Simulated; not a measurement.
**Calculated 39K NMR of the central transition for K₂AlH₂OF₅**

Cell: a computed structure from the Materials Project (it need not be an observed phase), atoms as given.

Space group Cmcm (No. 63); a = 9.4244, b = 8.1060, c = 7.6090 Å.

```
site  Wyckoff  site symmetry       x       y       z
   K       8g            ..m  0.2895  0.7867  0.2500
  Al       4a          2/m..  0.0000  0.0000  0.5000
   H       8f            m..  0.5000  0.1080  0.1481
   O       4c            m2m  0.5000  0.0329  0.2500
 F13       4c            m2m  0.5000  0.4944  0.7500
 F15       8e            2..  0.8090  0.0000  0.0000
 F19       8f            m..  0.5000  0.2759  0.0023
```

One atom of each set is listed; the run and its k-mesh use a cell of 22 atoms with edges of 6.22, 6.22, 7.61 Å.

Level of theory: DFT, r2SCAN, plane waves and PAW, scalar-relativistic, 500 eV cutoff, Γ-centred 4×4×3 k-points, Fermi–Dirac smearing 0.02 eV.

39K has I = 3/2 and Q = 60.30 mb (Pyykkö 2018); at 23.5 T its Larmor frequency is ν₀ = 46.7 MHz. Only the quadrupole interaction is simulated: positions count from each site's isotropic chemical shift, and J coupling is left out, as are shift anisotropy and dipolar coupling, which fast spinning averages.

Simulated pattern of one K site (fast magic-angle spinning, Gaussian broadening 0.02 kHz):

(offset (kHz), height): (-0.6865, 0), (-0.6631, 1), (-0.6397, 7), (-0.6163, 14), (-0.5929, 18), (-0.5695, 19), (-0.5461, 20), (-0.5227, 21), (-0.4994, 22), (-0.4760, 23), (-0.4526, 25), (-0.4292, 27), (-0.4058, 30), (-0.3824, 35), (-0.3590, 66), (-0.3356, 100), (-0.3122, 99), (-0.2888, 95), (-0.2654, 71), (-0.2420, 58), (-0.2186, 50), (-0.1952, 45), (-0.1718, 41), (-0.1484, 38), (-0.1250, 36), (-0.1016, 34), (-0.0782, 32), (-0.0548, 30), (-0.0314, 29), (-0.0080, 20), (0.0154, 2), (0.0388, 0)

**Question.** Which |C_Q| and η does the pattern imply?

**Answer.** The pattern spans 0.650 kHz before broadening and its centre of gravity is at -0.290 kHz, which fixes P_Q; the places of the horns and steps fix η. That gives P_Q = 0.737 MHz, |C_Q| = 0.657 MHz and η = 0.88. The sign of C_Q can't be read from the pattern.

The largest force is 0.6 eV/Å, so the atoms aren't at the calculated equilibrium and relaxing them would move these values.

Hardware: 1 thread of Intel Xeon Platinum 8375C CPU @ 2.90GHz (Ice Lake) (x86_64; 48 cores open to the job, memory cap 2.5 GiB, no GPU), a shared host with a load of 0.6 a core. Wall time 51 s, CPU time 51 s, peak memory 1.3 GiB.
